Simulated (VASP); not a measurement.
Si:

```xyz
2
Lattice="0.0000 2.7219 2.7219 2.7219 0.0000 2.7219 2.7219 2.7219 0.0000" Properties=species:S:1:pos:R:3 pbc="T T T"
Si    2.7219    2.7219    2.7219
Si    4.0828    4.0828    4.0828
```

Program: VASP 6.6.1. Alike in all runs: task single point; level HSE(alpha, omega); potentials or basis VASP PAW PBE potentials, release 64 (Si); no spin polarisation; cell as given; k mesh 4 × 4 × 4; cutoff (eV) 520; smearing fermi-dirac 0.05 eV; the mesh is coarse, so values aren't converged.

Question: Order these runs on this cell by their band gap on the k mesh, lowest first.
A. share of exact exchange 0.05
B. share of exact exchange 0.5
C. share of exact exchange 0.4
D. share of exact exchange 0.2
E. share of exact exchange 0.3

Answer: A (0.83 eV), D (1.22 eV), E (1.50 eV), C (1.78 eV), B (2.07 eV).

Caveats: all runs use coarse meshes.

A k mesh can miss the band edges.

Cost: 5 timed runs behind this (HSE(alpha single point; inputs of 2 atoms) took 36 to 62 s of wall time each (median 53 s), on one MPI rank of Intel Xeon Platinum 8375C (Ice Lake). Launch command: `mpirun -np 1 vasp_std > vasp.out`. The hosts were shared, so the times are rough.
